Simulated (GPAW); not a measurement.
# TePd (P6_3/mmc) in GPAW: further runs

The runs below take TePd through band structure, with PBEsol.

Program: GPAW 26.7.0. These are calculated values, not measurements. Logs are shortened: lines on timing, memory, paths and dates and some standing lists are left out, and cuts for length are marked. The log counts tension as positive stress, the text compression.

**1. The structure**

The structure is hexagonal, space group P6_3/mmc (No. 194). Conventional cell: a = 4.152 Å, b = 4.152 Å, c = 5.672 Å, α = 90.00°, β = 90.00°, γ = 120.00°. Te (site symmetry -6m2) is surrounded by 6 Pd at 2.79 Å. Pd (site symmetry -3m) is surrounded by 6 Te at 2.79 Å and 2 Pd at 2.84 Å.

**2. Band structure, PBEsol**

run.py reads:

```python
from ase import Atoms
from ase.dft.bandgap import bandgap
from ase.io import write
from ase.units import GPa
from gpaw import GPAW, PW, setup_paths

setup_paths.insert(0, '.')

atoms = Atoms(['Te', 'Te', 'Pd', 'Pd'],
              cell=[[4.1521, 0.0, 0.0],
                    [-2.07605, 3.5958240791, 0.0],
                    [0.0, 0.0, 5.6719]],
              scaled_positions=[[0.6666666667, 0.3333333333, 0.75],
                                [0.3333333333, 0.6666666667, 0.25],
                                [0.0, 0.0, 0.5],
                                [0.0, 0.0, 0.0]],
              pbc=True)

calc = GPAW(mode=PW(600),
            xc='PBEsol',
            kpts={'size': (7, 7, 5), 'gamma': True},
            occupations={'name': 'fermi-dirac', 'width': 0.05},
            nbands=39,
            convergence={'density': 1e-05, 'energy': 1e-05},
            maxiter=150,
            txt='gpaw.txt')
atoms.calc = calc
energy = atoms.get_potential_energy()
forces = atoms.get_forces()
stress = atoms.get_stress()
calc.write('gs.gpw')
write('result.traj', atoms)
print(f'Energy: {energy:.6f} eV')
print('Forces (eV/A):')
print(forces.round(4))
print('Stress (GPa):', (stress / GPa).round(3))
print('Fermi level:', round(calc.get_fermi_level(), 4), 'eV')
print(f'Gap: {bandgap(calc)[0]:.4f} eV, direct: {bandgap(calc, direct=True)[0]:.4f} eV')

path = atoms.cell.bandpath('GMKGALHA,LM,KH', npoints=60, eps=1e-4)
bs_calc = calc.fixed_density(kpts=path, symmetry='off', nbands=58,
                             convergence={'bands': 'CBM+6.0', 'eigenstates': 1e-6}, txt='bands.txt')
bs = bs_calc.band_structure()
bs.write('bs.json')
print(f'Gap on the path: {bandgap(bs_calc)[0]:.4f} eV')
```

Potentials or basis: PAW data sets generated in the run's folder for this functional, pw.

On the command line:

```bash
$ gpaw-setup -f PBEsol Pd Te
$ OMP_NUM_THREADS=1 python run.py
```

gpaw.txt:

```text
__  _  _
 | _ |_)|_||  |
 |__||  | ||/\| - 26.7.0

Input parameters:
  mode=PW(ecut=600.0),
  convergence={'density': 1e-05, 'energy': 1e-05},
  kpts=MonkhorstPack(size=(7, 7, 5), gamma=True),
  maxiter=150,
  nbands=39,
  occupations=Occupations(name='fermi-dirac', width=0.05),
  xc=XC(name='PBEsol')

Diagonalizing LCAO Hamiltonian
Converting LCAO to pw mode

             Te

       PdTe

       Pd

Atoms  # Å, Bohr magnetons
|   | symbol |         x |        y |        z |    initial magnetic moments |
|---|--------|-----------|----------|----------|-----------------------------|
| 0 |     Te |  2.076050 | 1.198608 | 4.253925 | ( 0.0000,  0.0000,  0.0000) |
| 1 |     Te | -0.000000 | 2.397216 | 1.417975 | ( 0.0000,  0.0000,  0.0000) |
| 2 |     Pd |  0.000000 | 0.000000 | 2.835950 | ( 0.0000,  0.0000,  0.0000) |
| 3 |     Pd |  0.000000 | 0.000000 | 0.000000 | ( 0.0000,  0.0000,  0.0000) |

Unit cell  # Å
| periodic |         x |        y |        z |  lengths |     angles |
|----------|-----------|----------|----------|----------|------------|
|      yes |  4.152100 | 0.000000 | 0.000000 | 4.152100 |  90.000000 |
|      yes | -2.076050 | 3.595824 | 0.000000 | 4.152100 |  90.000000 |
|      yes |  0.000000 | 0.000000 | 5.671900 | 5.671900 | 120.000000 |

Number of symmetries: 12
Symmetry operations  # r_c * U_cc + t_c -> r_c
|    | kind |            matrix            |
|----|------|------------------------------|
|  0 |  σ   |  1, 1, 0,  0,-1, 0,  0, 0, 1 |
|  1 |  S6  |  1, 1, 0, -1, 0, 0,  0, 0,-1 |
|  2 |  E   |  1, 0, 0,  0, 1, 0,  0, 0, 1 |
|  3 |  C2  |  1, 0, 0, -1,-1, 0,  0, 0,-1 |
|  4 |  C2  |  0, 1, 0,  1, 0, 0,  0, 0,-1 |
|  5 |  C3  |  0, 1, 0, -1,-1, 0,  0, 0, 1 |
|  6 |  S6  |  0,-1, 0,  1, 1, 0,  0, 0,-1 |
|  7 |  σ   |  0,-1, 0, -1, 0, 0,  0, 0, 1 |
|  8 |  σ   | -1, 0, 0,  1, 1, 0,  0, 0, 1 |
|  9 |  i   | -1, 0, 0,  0,-1, 0,  0, 0,-1 |
| 10 |  C3  | -1,-1, 0,  1, 0, 0,  0, 0, 1 |
| 11 |  C2  | -1,-1, 0,  0, 1, 0,  0, 0,-1 |

BZ-sampling:
  Number of BZ points: 245
  Number of IBZ points: 32

  Monkhorst-Pack size: [7, 7, 5]
  Monkhorst-Pack shift: [0, 0, 0]

K-points  # in reciprocal-cell coordinates
|     |                                coordinates |     weight |
|-----|--------------------------------------------|------------|
|   0 | (  0.00000000,   0.00000000,   0.00000000) | 0.00408163 |
|   1 | (  0.00000000,   0.00000000,   0.20000000) | 0.00816327 |
|   2 | (  0.00000000,   0.00000000,   0.40000000) | 0.00816327 |
|   3 | (  0.14285714,   0.00000000,  -0.40000000) | 0.02448980 |
|   4 | (  0.14285714,   0.00000000,  -0.20000000) | 0.02448980 |
|   5 | (  0.14285714,   0.00000000,   0.00000000) | 0.02448980 |
|   6 | (  0.14285714,   0.00000000,   0.20000000) | 0.02448980 |
|   7 | (  0.14285714,   0.00000000,   0.40000000) | 0.02448980 |
|   8 | (  0.28571429,  -0.14285714,   0.00000000) | 0.02448980 |
|   9 | (  0.28571429,  -0.14285714,   0.20000000) | 0.04897959 |
| ... |                                            |            |
|  31 | (  0.42857143,   0.42857143,   0.40000000) | 0.04897959 |

Plane wave coefficients: 2846
Cutoff: 600.0 eV

Spin-components: 1 (collinear spins)
Bands:           39
Projectors:      22
Spin-degeneracy: 2
Datatype:        complex128

Parallelization:
  kpt:    1
  domain: 1
  band:   1

Density:
  Valence electrons: 44.0
  Components: 1
  Grid points: [24 24 35]
  Charge: 0.0  # |e|

Potential:
  Grid points: [24 24 35]

species:
  Te:
    name:    Tellurium
    Z:       52.0
    valence: 6
    core:    46
    charge:  0.0  # [|e|]
    compensation charges:
      type: gauss
      rc: 0.36  # [Å]
      lmax: 2
    cutoffs:
      filter: 2.09  # [Å]
      core: 3.17  # [Å]
    projectors
    | kind |    occ | energy [eV] | rcut [Å] |
    |------|--------|-------------|----------|
    |   5s |  2.000 |     -15.132 |    1.180 |
    |   5p |  4.000 |      -5.970 |    1.196 |
    |    s |        |      12.080 |    1.180 |
    |    p |        |      21.241 |    1.196 |
    |    d |        |       0.000 |    1.238 |

    Using partial waves for Te as LCAO basis

  Pd:
    name:    Palladium
    Z:       46.0
    valence: 16
    core:    30
    charge:  0.0  # [|e|]
    compensation charges:
      type: gauss
      rc: 0.38  # [Å]
      lmax: 2
    cutoffs:
      filter: 2.38  # [Å]
      core: 2.28  # [Å]
    projectors
    | kind |    occ | energy [eV] | rcut [Å] |
    |------|--------|-------------|----------|
    |   5s |  0.000 |      -3.290 |    1.228 |
    |   4p |  6.000 |     -51.151 |    1.360 |
    |   5p |  0.000 |      -0.235 |    1.360 |
    |   4d | 10.000 |      -4.049 |    1.228 |
    |    s |        |      23.922 |    1.228 |
    |    d |        |      23.162 |    1.228 |

    Using partial waves for Pd as LCAO basis

Reference energy: -643745.017528  # eV

eigensolver:
  PPCG
  Converge bands: occupied
  niter=2

density mixing:
  MSR1-Mixer
  Pratt-step length: 0.05
  Maximum mixing coefficient: 0.75
  Old densities: 10
  SVD Regularization: 0.005
  Good broyden scale: 1.0
  Trust region scale: 1.0
  Backstep threshold: 4.0
  History deletion threshold: 6.0
  Fourier metric: weight=20.0, sigma=0.015

occupation numbers:
  Fermi-Dirac:
    width: 0.0500  # eV

poisson solver:
  ecut: 4800.0  # eV

xc functional:
  name: PBEsol with 2 nearest neighbor stencil

convergence criteria:
- Maximum integral of absolute [dens]ity change: 1e-05 electrons / valence electron
- Maximum [total energy] change in last 3 cyles: 1e-05 eV / valence electron
- Maximum integral of absolute [eigenst]ate change: 4e-08 eV^2 / valence electron
maximum number of iterations: 150

SCF iterations
|iter     | |      energy | eigst |  dens |
|---------|-|-------------|-------|-------|
|iter:   1| |  -21.192108 | +0.70 |       |
|iter:   2| |  -20.129181 | -1.08 | -0.96 |
|iter:   3| |  -18.299523 | -0.62 | -1.03 |
|iter:   4| |  -17.939582 | -1.78 | -1.54 |
|iter:   5| |  -17.947694 | -2.88 | -1.95 |
|iter:   6| |  -17.919931 | -3.09 | -2.05 |
|iter:   7| |  -17.919286 | -4.40 | -2.77 |
|iter:   8| |  -17.919221 | -5.24 | -3.18 |
|iter:   9| |  -17.919221c| -6.48 | -3.88 |
|iter:  10| |  -17.919223c| -7.27 | -4.35 |
|iter:  11| |  -17.919223c| -7.67c| -5.18c|

Converged in 11 steps
Energy contributions relative to reference atoms: (reference = -643745.017528)

Energy contributions:
  Kinetic:           3.992429
  Coulomb:         -11.441955
  Zero:             -0.222150
  External:          0.000000
  Xc:              -10.238808
  Entropy:          -0.017479
  Spinorbit:         0.000000
  ----------------------------
  Free energy:     -17.927962
  Extrapolated:    -17.919223

dipole moment: (-12.291368, -21.289274, -16.790479)  # |e|*Ang

Fermi level: 8.818
Eigenvalues  # (at kpt = [0.000, 0.000, 0.000])
| band index |      eig [eV] | occ [0-2] |
|------------|---------------|-----------|
|          0 |       -41.664 |     2.000 |
|        ... |               |           |
|         13 |         5.101 |     2.000 |
|         14 |         5.559 |     2.000 |
|         15 |         5.559 |     2.000 |
|         16 |         6.613 |     2.000 |
|         17 |         6.613 |     2.000 |
|         18 |         7.673 |     2.000 |
|         19 |         7.673 |     2.000 |
|         20 |         8.514 |     1.995 |
|         21 |         9.261 |     0.000 |
|         22 |        10.566 |     0.000 |
|         23 |        10.566 |     0.000 |
|         24 |        11.070 |     0.000 |
|         25 |        12.079 |     0.000 |
|         26 |        13.981 |     0.000 |
|         27 |        13.981 |     0.000 |
|         28 |        16.952 |     0.000 |
|        ... |               |           |
|         38 |        20.709 |     0.000 |

No gap
No difference between direct/indirect transitions

Forces  # eV/Ang
|        x |        y |        z |
|----------|----------|----------|
|  0.00000 |  0.00000 |  0.00016 |  # Te   0
| -0.00000 | -0.00000 | -0.00016 |  # Te   1
|  0.00000 |  0.00000 |  0.00000 |  # Pd   2
| -0.00000 |  0.00000 |  0.00000 |  # Pd   3

Stress tensor  # eV/Ang^3
|        x |        y |        z |
|----------|----------|----------|
| 0.005398 | 0.000000 | 0.000000 |
| 0.000000 | 0.005398 | 0.000000 |
| 0.000000 | 0.000000 | 0.009803 |

# Writing to gs.gpw (mode='')
```

bands.txt:

```text
Diagonalizing LCAO Hamiltonian
Converting LCAO to pw mode
convergence criteria:
- Maximum integral of absolute [eigenst]ate change: 1e-06 eV^2 / valence electron
maximum number of iterations: 150

SCF iterations
|iter     | |      energy | eigst |  dens |
|---------|-|-------------|-------|-------|
|iter:   1| |             | +0.87 |       |
[... 69 lines left out ...]
         [0.5       , 0.        , 0.        ],
         [0.33333333, 0.33333333, 0.        ],
         [0.33333333, 0.33333333, 0.08333333],
         [0.33333333, 0.33333333, 0.16666667],
         [0.33333333, 0.33333333, 0.25      ],
         [0.33333333, 0.33333333, 0.33333333],
         [0.33333333, 0.33333333, 0.41666667],
         [0.33333333, 0.33333333, 0.5       ]])),
  maxiter=150,
  nbands=58,
  occupations=Occupations(name='fermi-dirac', width=0.05),
  symmetry=Symmetry(point_group=False, time_reversal=False),
  xc=XC(name='PBEsol')
```

Run time: 3.7 min. Hardware: 1 thread of Intel Xeon Platinum 8259CL at 2.50GHz (Skylake/Cascade Lake), shared host; peak memory 0.47 GiB.

What came out:

* Free energy: -17.9280 eV
* Pressure: -1.1 GPa
* Band gap along the path: none (metal or under the smearing width)

Levels at the corners of the path, in eV from the Fermi level:
```csv
point,band 18,band 19,band 20,band 21,band 22,band 23,band 24,band 25,band 26,band 27
Γ,-2.20,-1.14,-1.14,-0.30,0.44,1.75,1.75,2.25,3.26,5.16
M,-2.85,-2.37,-2.21,-2.19,-1.60,0.82,2.20,3.87,3.90,4.93
K,-2.27,-2.27,-2.22,-1.18,-1.18,-0.52,-0.52,2.96,5.92,7.24
Γ,-2.20,-1.14,-1.14,-0.30,0.44,1.75,1.75,2.25,3.26,5.16
A,-3.14,-1.90,-1.90,0.81,0.81,0.81,0.81,4.41,4.41,5.86
L,-2.84,-2.66,-2.66,-0.48,-0.48,0.41,0.41,3.32,3.32,6.48
H,-3.02,-2.35,-2.35,-2.00,-2.00,2.05,2.05,5.25,5.25,5.59
A,-3.14,-1.90,-1.90,0.81,0.81,0.81,0.81,4.41,4.41,5.86
L,-2.84,-2.66,-2.66,-0.48,-0.48,0.41,0.41,3.32,3.32,6.48
M,-2.85,-2.37,-2.21,-2.19,-1.60,0.82,2.20,3.87,3.90,4.93
K,-2.27,-2.27,-2.22,-1.18,-1.18,-0.52,-0.52,2.96,5.92,7.24
H,-3.02,-2.35,-2.35,-2.00,-2.00,2.05,2.05,5.25,5.25,5.59
```

Caveat: spin-orbit coupling is left out, which moves the levels of the heavy elements.

**3. Band structure, PBEsol, spin-orbit coupling, no magnetisation**

run.py, as its differences from that of step 2:

```diff
@@ -1 +1,2 @@
+import numpy as np
 from ase import Atoms
@@ -5,2 +6,3 @@
 from gpaw import GPAW, PW, setup_paths
+from gpaw.spinorbit import soc_eigenstates
 
@@ -45 +47,7 @@
 print(f'Gap on the path: {bandgap(bs_calc)[0]:.4f} eV')
+
+soc = soc_eigenstates(bs_calc, theta=0, phi=0)
+np.savetxt('soc_bands.dat', soc.eigenvalues(), fmt='%.4f')
+mesh = soc_eigenstates('gs.gpw', theta=0, phi=0)
+np.savetxt('soc_mesh.dat', mesh.eigenvalues(), fmt='%.4f')
+print('Fermi level with spin-orbit coupling:', round(mesh.fermi_level, 4), 'eV')
```

Potentials or basis: PAW data sets generated in the run's folder for this functional, pw.

On the command line:

```bash
$ gpaw-setup -f PBEsol Pd Te
$ OMP_NUM_THREADS=1 python run.py
```

Run time: 3.6 min. Hardware: 1 thread of Intel Xeon Platinum 8259CL at 2.50GHz (Skylake/Cascade Lake), shared host; peak memory 0.56 GiB.

Results (log left out):

| Property | Result |
| --- | --- |
| Free energy | -17.9280 eV |
| Pressure | -1.1 GPa |
| Band gap along the path | none (metal or under the smearing width) |

Stress tensor (GPa, compression positive):
```
-0.86  0.00  0.00
 0.00 -0.86  0.00
 0.00  0.00 -1.57
```

Levels at the corners of the path, in eV from the Fermi level:
```tsv
point	band 42	band 43	band 44	band 45	band 46	band 47
Γ	-0.31	0.57	0.57	1.59	1.59	1.88
M	-2.16	-1.57	-1.57	0.80	0.80	2.17
K	-1.26	-1.11	-1.11	-0.54	-0.54	-0.49
Γ	-0.31	0.57	0.57	1.59	1.59	1.88
A	0.58	0.58	0.58	1.04	1.04	1.04
L	-0.51	-0.51	-0.51	0.42	0.42	0.42
H	-2.07	-1.91	-1.91	1.91	1.91	2.12
A	0.58	0.58	0.58	1.04	1.04	1.04
L	-0.51	-0.51	-0.51	0.42	0.42	0.42
M	-2.16	-1.57	-1.57	0.80	0.80	2.17
K	-1.26	-1.11	-1.11	-0.54	-0.54	-0.49
H	-2.07	-1.91	-1.91	1.91	1.91	2.12
```

Caveat: spin-orbit coupling was added after a scalar SCF, so levels and gaps hold it while energy, forces, pressure and moments don't; this program's spin-orbit splittings come out too wide for heavy elements.
